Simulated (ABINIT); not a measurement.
# TaAl3 (I4/mmm) in ABINIT: reference runs, part 2 of 2

ABINIT 10.8.3 (patched build).

## 4. Single point, PBEsol (atoms moved at random, drawn with an rms of 0.05 Å)

Input file run.abi:

```
# Pseudopotentials
pp_dirpath "./"
pseudos "Ta.upf, Al.upf"

# Structure
acell 5.0607472502 5.0607472502 5.0607472502 Angstrom
rprim
    -0.3795091723     0.3795091723     0.8437686746
     0.3795091723    -0.3795091723     0.8437686746
     0.3795091723     0.3795091723    -0.8437686746
ntypat 2
znucl 73 13
natom 4
typat 1 2 2 2
xred
     0.4961150000     0.4852690000    -0.0053140000
     0.2536160000     0.7472300000     0.5028730000
     0.7448530000     0.2653960000     0.5147850000
    -0.0139300000    -0.0055040000    -0.0092170000
chkprim 0
chksymtnons 0
tolsym 1.0e-6

# Plane-wave basis
ecut 789.130201 eV

# k points
kptopt 1
ngkpt 10 10 10
nshiftk 1
shiftk 0.0 0.0 0.0

# Exchange and correlation
ixc -116133

# Bands and occupations
nband 15
occopt 3
tsmear 0.05 eV

# SCF cycle
nstep 100
tolvrs 1.0e-10

# Output
iomode 3
prtwf 0
prtden 0
prteig 0
prtebands 0
enunit 2
```

Potentials or basis: PseudoDojo NC SR PBEsol v0.4.1 standard.

The run is started by

```bash
mpirun --bind-to none -np 4 abinit run.abi > log 2>&1
```

run.abo:

```text
.Version 10.8.3 of ABINIT
 Symmetries : space group P1 (#  1); Bravais aP (primitive triclinic)
================================================================================
 Values of the parameters that define the memory need of the present run
     intxc =       0    ionmov =       0      iscf =       7    lmnmax =       8
     lnmax =       8     mgfft =      48  mpssoang =       4    mqgrid =    3001
     natom =       4  nloc_mem =       1    nspden =       1   nspinor =       1
    nsppol =       1      nsym =       1    n1xccc =    2501    ntypat =       2
    occopt =       3   xclevel =       2
       mpw =        3192          nfft =      110592          nkpt =         504
================================================================================
================================================================================

--------------------------------------------------------------------------------
------------- Echo of variables that govern the present computation ------------
--------------------------------------------------------------------------------
 -outvars: echo values of preprocessed input variables --------
            acell      9.5634262953E+00  9.5634262953E+00  9.5634262953E+00 Bohr
              amu      1.80947900E+02  2.69815390E+01
          chkprim           0
      chksymtnons           0
             ecut      2.90000000E+01 Hartree
           enunit           2
                       outvar_i_n : Printing only first  50 k-points.
              ixc     -116133
                       outvar_i_n : Printing only first  50 k-points.
         kptrlatt       10    0    0      0   10    0      0    0   10
          kptrlen      7.25881600E+01
            natom           4
            nband          15
            ngfft          48      48      48
             nkpt         504
            nstep         100
             nsym           1
           ntypat           2
                       prtocc : prtvol=0, do not print more k-points.
           occopt           3
           prtden           0
        prtebands           0
           prteig           0
            prtwf           0
            rprim     -3.7950917230E-01  3.7950917230E-01  8.4376867460E-01
                       3.7950917230E-01 -3.7950917230E-01  8.4376867460E-01
                       3.7950917230E-01  3.7950917230E-01 -8.4376867460E-01
          spgroup           1
           tolsym      1.00000000E-06
           tolvrs      1.00000000E-10
           tsmear      1.83746611E-03 Hartree
            typat      1  2  2  2
                       outvars : Printing only first  50 k-points.
           xangst     -3.1036896002E-02  1.0624759201E-02  4.2132991296E+00
                       1.9138529323E+00  1.7782835401E-02  2.1263945072E+00
                       6.7850956805E-02  1.9095411853E+00  2.1156808263E+00
                      -1.5191946001E-03 -3.3885145803E-02 -4.3627611698E-02
            xcart     -5.8651233243E-02  2.0077885043E-02  7.9619814415E+00
                       3.6166578874E+00  3.3604688651E-02  4.0183032542E+00
                       1.2821972574E-01  3.6085098664E+00  3.9980573315E+00
                      -2.8708617262E-03 -6.4033645303E-02 -8.2444237636E-02
             xred      4.9611500000E-01  4.8526900000E-01 -5.3140000000E-03
                       2.5361600000E-01  7.4723000000E-01  5.0287300000E-01
                       7.4485300000E-01  2.6539600000E-01  5.1478500000E-01
                      -1.3930000000E-02 -5.5040000000E-03 -9.2170000000E-03
            znucl       73.00000   13.00000

================================================================================

 chkinp: Checking input parameters for consistency.

================================================================================
== DATASET  1 ==================================================================

[... 97 lines left out ...]

 ----iterations are completed or convergence reached----

 Mean square residual over all n,k,spin=   24.262E-07; max=  86.742E-05
 reduced coordinates (array xred) for    4 atoms
       0.496115000000      0.485269000000     -0.005314000000
       0.253616000000      0.747230000000      0.502873000000
       0.744853000000      0.265396000000      0.514785000000
      -0.013930000000     -0.005504000000     -0.009217000000
 rms dE/dt=  5.7965E-02; max dE/dt=  8.9072E-02; dE/dt below (all hartree)
    1       0.005545586911     -0.120906638511      0.049111775424
    2       0.083951654237      0.014375198874     -0.054273520861
    3      -0.024839111642      0.089072396383      0.000522062089
    4      -0.064658060429      0.017459151513      0.004639597859

 cartesian coordinates (angstrom) at end:
    1     -0.03103689600231     0.01062475920079     4.21329912958968
    2      1.91385293234240     0.01778283540132     2.12639450719386
    3      0.06785095680505     1.90954118534208     2.11568082629439
    4     -0.00151919460011    -0.03388514580252    -0.04362761169782

 cartesian forces (hartree/bohr) at end:
    1      0.00989071342007    -0.00752979087399     0.00714813036634
    2      0.00549653382928    -0.00408856451215    -0.00609263323964
    3     -0.01234284666211     0.00335000163467    -0.00398009027706
    4     -0.00304440058724     0.00826835375147     0.00292459315036
 frms,max,avg= 6.8023583E-03 1.2342847E-02  -7.842E-10  5.653E-10 -2.747E-09 h/b

 cartesian forces (eV/Angstrom) at end:
    1      0.50860093322073    -0.38719741466773     0.36757164227700
    2      0.28264313364675    -0.21024244036764    -0.31329579776965
    3     -0.63469469433923     0.17226401022080    -0.20466447092780
    4     -0.15654937252826     0.42517584481457     0.15038862642045
 frms,max,avg= 3.4979133E-01 6.3469469E-01  -4.032E-08  2.907E-08 -1.413E-07 e/A
 length scales=  9.563426295319  9.563426295319  9.563426295319 bohr
              =  5.060747250200  5.060747250200  5.060747250200 angstroms
 Fermi (or HOMO) energy (hartree) =   0.37211   Average Vxc (hartree)=  -0.40749
 Eigenvalues (hartree) for nkpt= 504  k points:
 kpt#   1, nband= 15, wtk=  0.00100, kpt=  0.0000  0.0000  0.0000 (reduced coord)
  -2.11492   -0.88671   -0.88665   -0.88036   -0.02992    0.22375    0.26111    0.26634
   0.28965    0.28976    0.37729    0.41956    0.42040    0.43449    0.44342
      occupation numbers for kpt#   1
   2.00000    2.00000    2.00000    2.00000    2.00000    2.00000    2.00000    2.00000
   2.00000    2.00000    0.11231    0.00000    0.00000    0.00000    0.00000
 prteigrs : prtvol=0 or 1, do not print more k-points.

 Fermi (or HOMO) energy (eV) =  10.12554   Average Vxc (eV)= -11.08838
 Eigenvalues (   eV  ) for nkpt= 504  k points:
 kpt#   1, nband= 15, wtk=  0.00100, kpt=  0.0000  0.0000  0.0000 (reduced coord)
 -57.54981  -24.12856  -24.12695  -23.95572   -0.81413    6.08846    7.10506    7.24751
   7.88166    7.88489   10.26663   11.41692   11.43976   11.82313   12.06611
 prteigrs : prtvol=0 or 1, do not print more k-points.

--- !EnergyTerms
iteration_state     : {dtset: 1, }
comment             : Components of total free energy in Hartree
kinetic             :  1.99019261291746E+01
hartree             :  1.43090708550650E+01
xc                  : -1.80414458340625E+01
Ewald energy        : -4.81388082813630E+01
psp_core            :  1.22958061959398E+00
local_psp           : -4.71377914991322E+01
non_local_psp       :  5.79105748352519E+00
internal            : -7.20864105271990E+01
'-kT*entropy'       : -2.12403677348566E-04
total_energy        : -7.20866229308763E+01
total_energy_eV     : -1.96157693974047E+03
band_energy         : -6.39311524287468E+00
...

 Cartesian components of stress tensor (hartree/bohr^3)
  sigma(1 1)=  3.41543198E-05  sigma(3 2)= -6.41849395E-06
  sigma(2 2)=  3.53775452E-05  sigma(3 1)= -1.91001683E-05
  sigma(3 3)=  4.71359251E-05  sigma(2 1)=  8.61138011E-06

-Cartesian components of stress tensor (GPa)         [Pressure= -1.1442E+00 GPa]
- sigma(1 1)=  1.00485478E+00  sigma(3 2)= -1.88838612E-01
- sigma(2 2)=  1.04084331E+00  sigma(3 1)= -5.61946353E-01
- sigma(3 3)=  1.38678680E+00  sigma(2 1)=  2.53355550E-01

== END DATASET(S) ==============================================================
================================================================================

 -outvars: echo values of variables after computation  --------
            acell      9.5634262953E+00  9.5634262953E+00  9.5634262953E+00 Bohr
           etotal     -7.2086622931E+01
            fcart      9.8907134201E-03 -7.5297908740E-03  7.1481303663E-03
                       5.4965338293E-03 -4.0885645121E-03 -6.0926332396E-03
                      -1.2342846662E-02  3.3500016347E-03 -3.9800902771E-03
                      -3.0444005872E-03  8.2683537515E-03  2.9245931504E-03
            rprim     -3.7950917230E-01  3.7950917230E-01  8.4376867460E-01
                       3.7950917230E-01 -3.7950917230E-01  8.4376867460E-01
                       3.7950917230E-01  3.7950917230E-01 -8.4376867460E-01
           strten      3.4154319768E-05  3.5377545205E-05  4.7135925108E-05
                      -6.4184939472E-06 -1.9100168328E-05  8.6113801133E-06
           xangst     -3.1036896002E-02  1.0624759201E-02  4.2132991296E+00
                       1.9138529323E+00  1.7782835401E-02  2.1263945072E+00
                       6.7850956805E-02  1.9095411853E+00  2.1156808263E+00
                      -1.5191946001E-03 -3.3885145803E-02 -4.3627611698E-02
             xred      4.9611500000E-01  4.8526900000E-01 -5.3140000000E-03
                       2.5361600000E-01  7.4723000000E-01  5.0287300000E-01
                       7.4485300000E-01  2.6539600000E-01  5.1478500000E-01
                      -1.3930000000E-02 -5.5040000000E-03 -9.2170000000E-03
 Calculation completed.
```

Results:

```yaml
Free_energy: -1961.5769 eV
Pressure: -1.1 GPa
Largest_force: 0.737 eV/Å
Band_gap_on_the_k_mesh: none (metal or under the smearing width)
Valence_electrons_inside_the_program's_atomic_spheres: Ta 9.31; Al 0.94, 0.97
```

Forces in eV/Å, atoms in the order of the input:
```
Ta   0.509 -0.387  0.368
Al   0.283 -0.210 -0.313
Al  -0.635  0.172 -0.205
Al  -0.157  0.425  0.150
```

Levels at points of the mesh, in eV from the Fermi level:
```
           k point  band 7  band 8  band 9  band 10  band 11  band 12  band 13  band 14  band 15
(0.00, 0.00, 0.00)   -3.02   -2.88   -2.24    -2.24     0.14     1.29     1.31     1.70     1.94
(0.50, 0.00, 0.00)   -4.84   -3.30   -2.28    -1.33    -0.34     1.58     1.68     2.50     3.07
(0.00, 0.50, 0.00)   -4.80   -3.31   -2.31    -1.30    -0.34     1.56     1.79     2.49     3.06
(0.50, 0.50, 0.00)   -5.35   -4.19   -3.43    -3.07    -2.15     1.07     2.06     2.42     2.71
(0.00, 0.00, 0.50)   -5.35   -4.18   -3.44    -3.06    -2.15     1.08     2.06     2.41     2.73
(0.50, 0.00, 0.50)   -4.87   -3.30   -2.23    -1.41    -0.32     1.42     1.57     2.56     3.06
(0.00, 0.50, 0.50)   -4.86   -3.30   -2.25    -1.37    -0.34     1.55     1.59     2.54     3.06
(0.50, 0.50, 0.50)   -3.44   -1.44   -1.39    -1.26    -0.04    -0.04     0.36     2.86     5.23
```

Spin-orbit coupling is left out, which matters for the levels of Ta.

## 5. Summary

| task | cell | gap on the mesh (eV) | pressure (GPa) |
| --- | --- | --- | --- |
| single point | as given | none | -1.5 |
| equation of state | as given | - | - |
| single point | atoms moved at random, drawn with an rms of 0.05 Å | none | -1.1 |

Alike in all rows: level PBEsol; potentials or basis PseudoDojo NC SR PBEsol v0.4.1 standard; no spin polarisation; k mesh 10 × 10 × 10; cutoff (eV) 789; smearing fermi-dirac 0.05 eV.

Caveats: pressures at fixed basis lie under the slope of the energies (some runs).

Total energies depend on the potentials used, so only differences within one code and one set of settings carry meaning.
